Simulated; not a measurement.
# HgTe: response to a stretch of c alone

How does HgTe answer a stretch of c alone between -6 and +6 %? At each strain the rest of the cell is held and the atoms relax, within the symmetry that is left.

Computed with an electronic-structure code (DFT r2SCAN, scalar-relativistic, plane waves, PAW, unless a step's input says otherwise).

**1. The starting structure**

Symmetry: F-43m, No. 216, cubic system. The conventional cell has a = 6.573 Å, b = 6.573 Å, c = 6.573 Å, α = 90.00°, β = 90.00°, γ = 90.00°. Around Hg (site symmetry -43m) lie 4 Te at 2.85 Å. Around Te (site symmetry -43m) lie 4 Hg at 2.85 Å.

Structure file:

```
CELL_PARAMETERS angstrom
3.28641 3.28641 0.00000
-3.28641 3.28641 0.00000
0.00000 0.00000 6.57282
ATOMIC_POSITIONS crystal
Hg 0.00000 0.00000 0.00000
Hg 0.50000 0.50000 0.50000
Te 0.50000 0.00000 0.75000
Te 0.00000 0.50000 0.25000
```

It goes back to an entry of the Materials Project.

The unstrained cell was computed beforehand with the same settings: E(σ→0) = -41646.0890 eV for 4 atoms, gap none (metal).

**2. At -2.0 %**

Contents of input.yaml:

```yaml
crystal:
  lattice:
    - [3.2864085752, 3.2864085752, 0.0]
    - [-3.2864085752, 3.2864085752, 0.0]
    - [0.0, 0.0, 6.4413608074]
  atoms:
    - { symbol: Hg, position: [0.0, 0.0, 0.0] }
    - { symbol: Hg, position: [0.5, 0.5, 0.5] }
    - { symbol: Te, position: [0.5, 0.0, 0.75] }
    - { symbol: Te, position: [0.0, 0.5, 0.25] }
basis:
  ecutwfc: 500
kpoints:
  mp_grid: { grid: [12, 12, 8] }
hamiltonian:
  xc: r2scan
scf:
  occupations: { method: gaussian, width: 0.1 }
output:
  forces: true
  stress: true
  eigenvalues: true
```

Run with:

```sh
$ dft run input.yaml --threads 1 --pin off --max-ram 2560MiB --backend cpu --events-out ev --progress --plain --runs-dir out
```

The session goes on with these runs: At +2.0 %; At -4.0 %; seeking the band edges at -4.0 %; At +4.0 %; At -6.0 %; the cell strained by +6.0 %.

Q: Predict the outcome of this session. Wanted: (1/V) d²E/dε² at zero strain, cubic fit.

As calculated:

| quantity | value |
| --- | --- |
| largest energy cost | 21.3 meV/atom at -6.0 % |
| (1/V) d²E/dε² at zero strain, cubic fit | 50 GPa |

In words: The curvature of the energy, 50 GPa, is the elastic constant along c at held a and b. Compression by 6 % costs 21.3 meV/atom and stretching 18.9. A gap opens at -6.0 %. Spin-orbit coupling is left out, which matters for the bands of Hg, Te.

**Sources of the measured values.**

All values refer to zinc-blende HgTe, a semimetal with inverted band order.

Terahertz cyclotron resonance, measured in transmission at 40 K on epitaxial films between $\mathrm{Cd_{0.6}Hg_{0.4}Te}$ layers, gives masses of surface states, not of bulk band edges. For the bottom surface they are $0.043\,m_0$ in a partially relaxed 200 nm (013) film, $0.038\,m_0$ in a fully strained 80 nm (013) film and $0.030\,m_0$ in a fully strained 80 nm (001) film [1]. The top surface of the 200 nm film gives $0.031\,m_0$ [1]. Because the mass of a linearly dispersing state grows with the Fermi energy, differing carrier densities may explain part of this spread.

Magnetotransport and capacitance at 0.2 K on a 200 nm (013) film, strained to about 60% of full matching with CdTe, lead to an indirect bulk gap of about 3 meV, a rough estimate scaled from the gap of fully strained films [5]. This gap is a product of strain; unstrained cubic HgTe has none, since the $\Gamma_8$ states are degenerate at the zone centre.

Angle-resolved photoemission on a strained (001) film on CdTe places the conduction-band bottom about 50 meV below the Fermi level at room temperature, whereas at 40 K the band is not seen below that level [4]. The energy is therefore a band position relative to a temperature-dependent Fermi level, not a gap. The Hg $5d_{5/2}$ level has a total width of about 1 eV, which the source, supported by theory, takes as evidence of marked $p$–$d$ hybridization [4].

For the band edges at $\Gamma$, experimental values quoted from earlier work are $E(\Gamma_6)-E(\Gamma_8)=-0.29$ and $-0.30$ eV, and a spin-orbit splitting $E(\Gamma_8)-E(\Gamma_7)=0.91$ eV [2], [3]. This splitting is smaller than the value of roughly 1.1 eV that is common in band models. Warming raises $\Gamma_6$ relative to $\Gamma_8$, so the inversion weakens with temperature and a static calculation is best compared with low-temperature data.

Raman spectroscopy, also quoted from earlier work, puts the zone-centre transverse optical mode at $116\ \mathrm{cm^{-1}}$ [2], [3]. The quoted experimental elastic constants are $C_{11}=59.7$, $C_{12}=41.5$ and $C_{44}=22.6$ GPa [2], [3]; the first two lie above the commonly tabulated room-temperature values of roughly 54 and 37 GPa.

Thermopower measurements at 290 K on an n-type sintered polycrystal with $3.5\times10^{17}$ carriers per $\mathrm{cm^3}$ give $-136\ \mathrm{\mu V/K}$, against $-91\ \mathrm{\mu V/K}$ quoted for a p-type sample [2], [3]. Before annealing, the sintered disk had a density of $7.98\pm0.17\ \mathrm{g/cm^3}$, slightly below the fully dense value [2], [3]; it is not a precise test of the cell volume.

Sources

[1] "Cyclotron resonance induced photogalvanic effect in surface states of 200 nm thick strained HgTe films" (2019, arXiv:1902.02972)
[2] "Semi-metals as potential thermoelectric materials: case of HgTe" (2018, arXiv:1801.04324)
[3] "Semi-metals as potential thermoelectric materials" (2018, doi:10.1038/s41598-018-28043-3)
[4] "Topological band inversion in HgTe(001): surface and bulk signatures from photoemission" (2022, arXiv:2212.05425)
[5] "Topological surface states in thick partially relaxed HgTe film" (2018, arXiv:1811.03385)

Run times: 9 timed runs behind this (inputs of 2 to 4 atoms) took 84 s to 5.4 min of wall time each (median 2.9 min), on one thread of various Arm Neoverse processors. For example: r2SCAN cell relaxation (2 atoms), 84 s; r2SCAN single point (7 runs, 4 atoms), 2.7 to 4.5 min each. The times give a sense of scale, and aren't a controlled comparison. The hosts were shared with other jobs. The program was a development build.
